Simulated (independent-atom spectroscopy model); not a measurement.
Calculated thin-foil intensities (RBEB ionisation, xraylib yields and rates) for an ideal detector. Only a fixed set of main lines is modelled (Kα, Kβ; from Sc Lℓ, Lη, Lα, Lβ1-4,6,15, Lγ1-3; from Gd Mα and Mβ, which are rough), and Siegbahn partners within 80 eV are merged at their weighted mean. Lines under 0.5 % are left out. Conditions: 300 keV beam, spectrum up to 10 keV.

Task: Every element of the compound shows at least one peak. Which elements are present, and in what ratio?

```csv
energy (keV),relative intensity
0.811,4.9
0.831,1.2
0.929,78.8
0.949,20.3
1.022,4.0
1.902,1.1
2.166,29.1
2.257,10.5
2.329,2.4
2.367,0.71
3.335,3.8
3.606,1.3
3.768,100.0
4.029,45.2
4.101,18.6
4.173,0.79
4.302,13.3
4.572,6.1
4.829,3.9
8.041,79.8
8.905,10.7
```

In this model the signal per atom, relative to the largest, is 0.913 for the peak at 8.041, 1.00 for the peak at 2.166, 0.858 for the peak at 3.768.

Result: NbCu₃Te₄. Assignments: 0.811 Cu Lℓ, 0.831 Cu Lη, 0.929 Cu Lα1,2, 0.949 Cu Lβ1, 1.022 Cu Lβ3,4, 1.902 Nb Lℓ, 2.166 Nb Lα1,2, 2.257 Nb Lβ1, 2.329 Nb Lβ3,4, 2.367 Nb Lβ2,15, 3.335 Te Lℓ, 3.606 Te Lη, 3.768 Te Lα1,2, 4.029 Te Lβ1, 4.101 Te Lβ3,4, 4.173 Te Lβ6, 4.302 Te Lβ2,15, 4.572 Te Lγ1, 4.829 Te Lγ2,3, 8.041 Cu Kα1,2, 8.905 Cu Kβ1,3. Intensity over signal per atom gives Cu 79.8/0.913 ≈ 87, Nb 29.1/1.00 ≈ 29, Te 100.0/0.858 ≈ 120, in the ratio 3 : 1 : 4.
